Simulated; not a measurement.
All cells below were computed with r2SCAN (plane-wave PAW, no spin polarisation, atoms fixed as given).

Question: Rank them by the largest positive Bader charge, smallest first.
A.
Ba2YRuO6 (500 eV, 7×7×7 mesh on the cell that ran, as a rule the primitive one, fermi-dirac 0.1 eV)
```cif
data_structure
_symmetry_space_group_name_H-M 'Fm-3m'
_symmetry_Int_Tables_number 225
_cell_length_a 8.3697
_cell_length_b 8.3697
_cell_length_c 8.3697
_cell_angle_alpha 90.000
_cell_angle_beta 90.000
_cell_angle_gamma 90.000
_cell_volume 586.31
loop_
_atom_site_label
_atom_site_type_symbol
_atom_site_symmetry_multiplicity
_atom_site_Wyckoff_symbol
_atom_site_fract_x
_atom_site_fract_y
_atom_site_fract_z
_atom_site_occupancy
O1 O 24 e 0.26570 0.00000 0.00000 1
Ba1 Ba 8 c 0.25000 0.75000 0.75000 1
Y1 Y 4 a 0.00000 0.00000 0.00000 1
Ru1 Ru 4 b 0.50000 0.00000 0.00000 1
```
B.
AuI (500 eV, 6×6×2 mesh on the cell that ran, as a rule the primitive one, fermi-dirac 0.0358 eV)
```
Au I
1.0
     4.39423    0.00000    0.00000
     0.00000    4.39423    0.00000
     0.00000    0.00000   13.86960
Au I
4 4
Cartesian
  0.0000 0.0000 0.0000
  2.1971 0.0000 6.9348
  2.1971 2.1971 0.0000
  0.0000 2.1971 6.9348
  1.0986 1.0986 2.1220
  1.0986 1.0986 9.0569
  3.2957 3.2957 4.8128
  3.2957 3.2957 11.7476
```
C.
LuSeF (500 eV, 7×7×7 mesh on the cell that ran, as a rule the primitive one, gaussian 0.0655 eV)
```cif
data_structure
_symmetry_space_group_name_H-M 'R-3m:H'
_symmetry_Int_Tables_number 166
_cell_length_a 4.1084
_cell_length_b 4.1084
_cell_length_c 25.4583
_cell_angle_alpha 90.000
_cell_angle_beta 90.000
_cell_angle_gamma 120.000
_cell_volume 372.15
loop_
_atom_site_label
_atom_site_type_symbol
_atom_site_symmetry_multiplicity
_atom_site_Wyckoff_symbol
_atom_site_fract_x
_atom_site_fract_y
_atom_site_fract_z
_atom_site_occupancy
Se1 Se 6 c 0.66667 0.33333 0.72443 1
Lu1 Lu 3 b 0.66667 0.33333 0.83333 1
F1 F 6 c 0.33333 0.66667 0.83397 1
Lu2 Lu 3 a 0.00000 0.00000 0.00000 1
```

Answer: B (+0.05 e), A (+2.17 e), C (+2.28 e).

Origins: Ba2YRuO6, a database entry at a rescaled volume; AuI, a database entry at a rescaled volume; LuSeF, a known structure type with other elements, at an estimated volume. Caveats for one or more cells: many states at the Fermi level without spin polarisation, so a magnetic state may lie lower; the Fermi level lies in a narrow band between gaps, which spin or distortion may split; correlation that this level lacks may open a gap in such a compound; no spin-orbit coupling, which can shift this gap by tenths of an eV.

Cost: 3 timed runs behind this (inputs of 6 to 10 atoms) took 58 s to 1.9 min of wall time each, on one thread of AMD EPYC 9R45 (Zen 5), where recorded. Some hosts were shared, and the program was a development build.
